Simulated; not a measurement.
What does this script print? It uses the Python package of the program (0.2.0).

`robust_hftes.py`:
```python
# -*- coding: utf-8 -*-
'''Refuse a result for HfTeS that has doubts or was not closed by its thresholds.'''

import warnings

import dft
from pymatgen.core import Lattice, Structure
from pymatgen.io.ase import AseAtomsAdaptor

params = {
    'smearing': 'Marzari-Vanderbilt',
    'sigma': 0.02,
    'k_spacing': 0.36,
}

pmg_structure = Structure(
    Lattice([[3.815382, 0.0, 0.0], [-1.907691, 3.304218, 0.0], [0.0, 0.0, 6.606116]]),
    ['Hf', 'Te', 'S'],
    [
        [1 / 3, 2 / 3, 0.029862],
        [0.0, 0.0, 0.747425],
        [2 / 3, 1 / 3, 0.222714],
    ],
)
crystal = dft.Crystal.from_ase(AseAtomsAdaptor.get_atoms(pmg_structure))

job = (
    crystal.calculation()
    .basis(21 * dft.Ha)
    .occupations(params['smearing'], width=params['sigma'])  # fractional filling near the Fermi level
    .pseudopotentials('paw')
    .kpoints(spacing=params['k_spacing'])  # the mesh must be finer for metals
    .functional(dft.Functional.LDA)
)

with warnings.catch_warnings(record=True) as caught:
    warnings.simplefilter('always')
    done = job.forces().stress().run()
for item in caught:
    if issubclass(item.category, (dft.RunWarning, dft.DeckWarning)):
        print(item.category.__name__, '-', str(item.message)[:120])
report = done.report
doubts = report['published_state_doubts']
if doubts or report.get('closed_by') != 'deck_thresholds':
    print('rejected:', doubts, report.get('closed_by'))
else:
    print(f'accepted: F = {report["free_energy_ev"]:.5f} eV')
```

```console
$ python robust_hftes.py
accepted: F = -23177.02990 eV
```

What to keep in mind:
- Absolute energies stand on the zero of these potentials, so only differences at equal settings mean something. A total without «per atom» is that of the cell as typed.
- Spin is left out of this run.
- The mesh is modest for a metal, so energies can be off by several to tens of meV an atom and pressures by half a GPa or more; differences at equal mesh fare better.
- Spin-orbit coupling, which matters for elements this heavy, is left out.
- This cell is a computed structure, which may not be the phase found in nature.
- Run time: 8.6 s on 1 thread of Arm Neoverse V1, with other jobs on the host, peak memory 0.48 GiB.

(A comment or docstring line of the script was reworded after the run, the code is as it ran.)
